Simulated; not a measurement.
GaP: where the heat goes in a short trajectory

Computed with DFT PBE, scalar-relativistic, plane waves, PAW. Settings: plane waves to 420 eV, k-mesh 2×2×2 (shifted by 0.5, 0.5, 0.5 steps), Fermi–Dirac smearing 0.069 eV. The mesh is coarse. No spin polarisation.

16 atoms start on the lattice sites below (V = 330.3 Å³, 1.02 times the source cell's; static pressure 0.68 GPa, largest force component 0.03 eV/Å) with velocities drawn for 800 K; Nosé–Hoover thermostat aiming at the same temperature, fixed cell, 74 steps of 3 fs.

```
Ga P
1.0
    -1.93358    3.34906   -6.37487
    -1.93358    3.34906    6.37487
     7.73432    0.00000    0.00000
Ga P
8 8
Direct
  0.91664 0.41669 0.33333
  0.41664 0.91669 0.33333
  0.91664 0.41669 0.83333
  0.41664 0.91669 0.83333
  0.33331 0.33336 0.16667
  0.83331 0.83336 0.16667
  0.33331 0.33336 0.66667
  0.83331 0.83336 0.66667
  0.72969 0.60364 0.33333
  0.22969 0.10364 0.33333
  0.72969 0.60364 0.83333
  0.22969 0.10364 0.83333
  0.14636 0.52031 0.16667
  0.64636 0.02031 0.16667
  0.14636 0.52031 0.66667
  0.64636 0.02031 0.66667
```

| t (fs) | T (K) | kinetic energy (meV/atom) | potential energy over the first frame (meV/atom) | P with the kinetic part (GPa) |
| --- | --- | --- | --- | --- |
| 0.0 | 800 | 96.9 | 0.0 | 1.22 |
| 15.0 | 509 | 61.6 | 35.7 | 1.54 |
| 30.0 | 370 | 44.8 | 53.4 | 1.49 |
| 45.0 | 545 | 66.1 | 34.2 | 0.82 |
| 60.0 | 344 | 41.7 | 62.2 | 0.57 |
| 75.0 | 120 | 14.6 | 91.6 | 0.54 |
| 90.0 | 325 | 39.4 | 69.5 | 0.35 |
| 105.0 | 371 | 44.9 | 69.7 | 0.72 |
| 120.0 | 168 | 20.4 | 98.0 | 1.34 |
| 135.0 | 431 | 52.3 | 68.9 | 1.18 |
| 150.0 | 776 | 94.1 | 32.7 | 1.03 |
| 165.0 | 660 | 79.9 | 52.2 | 1.65 |
| 180.0 | 648 | 78.5 | 57.6 | 2.01 |
| 195.0 | 924 | 112.0 | 28.7 | 1.56 |
| 210.0 | 763 | 92.5 | 52.9 | 1.33 |

T counts 3N − 3 degrees of freedom. Means over every step of the second half, not only the rows shown: T = 612 K, kinetic energy 74.2 meV/atom, potential energy 57.8 meV/atom, P = 1.42 GPa.

Question: Does the potential energy follow equipartition for harmonic vibrations?

Answer: In a harmonic crystal each vibration holds as much potential as kinetic energy on average, here 74.2 meV/atom. The run has 57.8, a ratio of 0.78. The deficit can mean that slow modes haven't yet taken up their share, that the thermostat is still feeding kinetic energy, or that the atoms found a lower arrangement than the start. So short a run gives a rough mean. T is still well under the temperature that the thermostat aims for.

Question: Split the rise of pressure into the kinetic part and the rest. Can a thermal Grüneisen parameter be estimated?

Answer: The program counts the kinetic part as N k_B T/V = 0.41 GPa. The pressure lies 0.74 GPa over the static one in all, so the forces add 0.33 GPa. For a harmonic mode with ω ∝ V^(−γ) and an amplitude that scales with the cell, the forces add (2γ − 2/3)U/V, which needs no equipartition; when U equals the kinetic energy K, this and the kinetic part 2K/(3V) sum to the Mie–Grüneisen γE_th/V. With U = N × 57.8 meV, γ = 1/3 + V ΔP_forces/(2U) = 0.70, for harmonic vibrations a mean over the modes weighted by their potential energy, for uniform scaling of the cell (in a layered or otherwise anisotropic crystal this differs from γ under hydrostatic pressure). Most solids fall between 1 and 3, and tetrahedral, framework and layered ones often lower; anharmonic motion and pressure swings in a cell of 16 atoms make this value uncertain by tenths or more. The mean pressure differs by 0.4 GPa between the two halves of this window, worth 0.4 in γ, so slow motion isn't averaged out and the value is a rough guess.

Wall times with 16 atoms in the input: PBE single point, 1.8 s; PBE dynamics run, 92 s. They ran on 4 threads (processor not recorded). Launch command: `dft run input.yaml --threads 4 --pin off --max-ram 5120MiB --backend cpu --events-out ev --progress --plain --runs-dir out`. Each time covers all that its run computed. The program was a development build.
